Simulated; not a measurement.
A relaxation computed with an electronic-structure code, from input to last step.

```yaml
crystal:
  lattice:
    - [0.0, 4.3458557715, 4.3458557715]
    - [4.3458557715, 0.0, 4.3458557715]
    - [4.3458557715, 4.3458557715, 0.0]
  atoms:
    - { symbol: K, position: [0.5, 0.5, 0.5] }
    - { symbol: Rb, position: [0.25, 0.25, 0.25] }
    - { symbol: Rb, position: [0.75, 0.75, 0.75] }
    - { symbol: Cr, position: [0.0, 0.0, 0.0], spin: 2.62 }
    - { symbol: F, position: [0.7816603001, 0.2183396999, 0.2183396999] }
    - { symbol: F, position: [0.2183396999, 0.7816603001, 0.2183396999] }
    - { symbol: F, position: [0.2183396999, 0.7816603001, 0.7816603001] }
    - { symbol: F, position: [0.7816603001, 0.2183396999, 0.7816603001] }
    - { symbol: F, position: [0.2183396999, 0.2183396999, 0.7816603001] }
    - { symbol: F, position: [0.7816603001, 0.7816603001, 0.2183396999] }
basis:
  ecutwfc: 420
kpoints:
  mp_grid: { grid: [6, 6, 6] }
hamiltonian:
  xc: pbe
scf:
  occupations: { method: gaussian, width: 0.02 }
output:
  forces: true
  stress: true
  eigenvalues: true
  populations: true
magnetization:
  spin_polarized: true
relax:
  adjacent_minimum: "off"
  f_tol: 0.01
  max_steps: 30
```

```bash
dft run input.yaml --threads 2 --pin off --max-ram 5120MiB --backend cpu --events-out ev --progress --plain --runs-dir out
```

Level of theory: DFT PBE, scalar-relativistic, plane waves, PAW.

The volume is held at 0.91 times that of the relaxed cell.

Of 4 frames 3 are shown, positions in Å and forces in eV/Å; the SCF threshold varies from step to step.

```xyz
10
Lattice="0.0000 4.3459 4.3459 4.3459 0.0000 4.3459 4.3459 4.3459 0.0000" Properties=species:S:1:pos:R:3:forces:R:3 pbc="T T T" step=1 free_energy_over_end_meV_per_atom=0.93
K     4.3459    4.3459    4.3459    0.0000    0.0000    0.0000
Rb    2.1729    2.1729    2.1729    0.0000    0.0000    0.0000
Rb    6.5188    6.5188    6.5188    0.0000    0.0000    0.0000
Cr    0.0000    0.0000    0.0000    0.0000    0.0000    0.0000
F     1.8977    4.3459    4.3459    0.2645    0.0000    0.0000
F     4.3459    1.8977    4.3459    0.0000    0.2645    0.0000
F     6.7940    4.3459    4.3459   -0.2645    0.0000    0.0000
F     4.3459    6.7940    4.3459    0.0000   -0.2645    0.0000
F     4.3459    4.3459    1.8977    0.0000    0.0000    0.2645
F     4.3459    4.3459    6.7940    0.0000    0.0000   -0.2645
10
Lattice="0.0000 4.3459 4.3459 4.3459 0.0000 4.3459 4.3459 4.3459 0.0000" Properties=species:S:1:pos:R:3:forces:R:3 pbc="T T T" step=2 free_energy_over_end_meV_per_atom=0.11
K     4.3459    4.3459    4.3459    0.0000    0.0000    0.0000
Rb    2.1729    2.1729    2.1729    0.0000    0.0000    0.0000
Rb    6.5188    6.5188    6.5188    0.0000    0.0000    0.0000
Cr    0.0000    0.0000    0.0000    0.0000    0.0000    0.0000
F     1.9054    4.3459    4.3459    0.0909    0.0000    0.0000
F     4.3459    1.9054    4.3459    0.0000    0.0909    0.0000
F     6.7863    4.3459    4.3459   -0.0909    0.0000    0.0000
F     4.3459    6.7863    4.3459    0.0000   -0.0909    0.0000
F     4.3459    4.3459    1.9054    0.0000    0.0000    0.0909
F     4.3459    4.3459    6.7863    0.0000    0.0000   -0.0909
10
Lattice="0.0000 4.3459 4.3459 4.3459 0.0000 4.3459 4.3459 4.3459 0.0000" Properties=species:S:1:pos:R:3:forces:R:3 pbc="T T T" step=4 free_energy_over_end_meV_per_atom=0.00
K     4.3459    4.3459    4.3459    0.0000    0.0000    0.0000
Rb    2.1729    2.1729    2.1729    0.0000    0.0000    0.0000
Rb    6.5188    6.5188    6.5188    0.0000    0.0000    0.0000
Cr    0.0000    0.0000    0.0000    0.0000    0.0000    0.0000
F     1.9094    4.3459    4.3459    0.0009    0.0000    0.0000
F     4.3459    1.9094    4.3459    0.0000    0.0009    0.0000
F     6.7823    4.3459    4.3459   -0.0009    0.0000    0.0000
F     4.3459    6.7823    4.3459    0.0000   -0.0009    0.0000
F     4.3459    4.3459    1.9094    0.0000    0.0000    0.0009
F     4.3459    4.3459    6.7823    0.0000    0.0000   -0.0009
```

It took 60 s on 2 threads of AMD EPYC (Zen 3), on a shared host, peak memory 0.66 GiB.

The cell holds one magnetic atom, so it can only be ferromagnetic; an antiferromagnetic order may lie lower.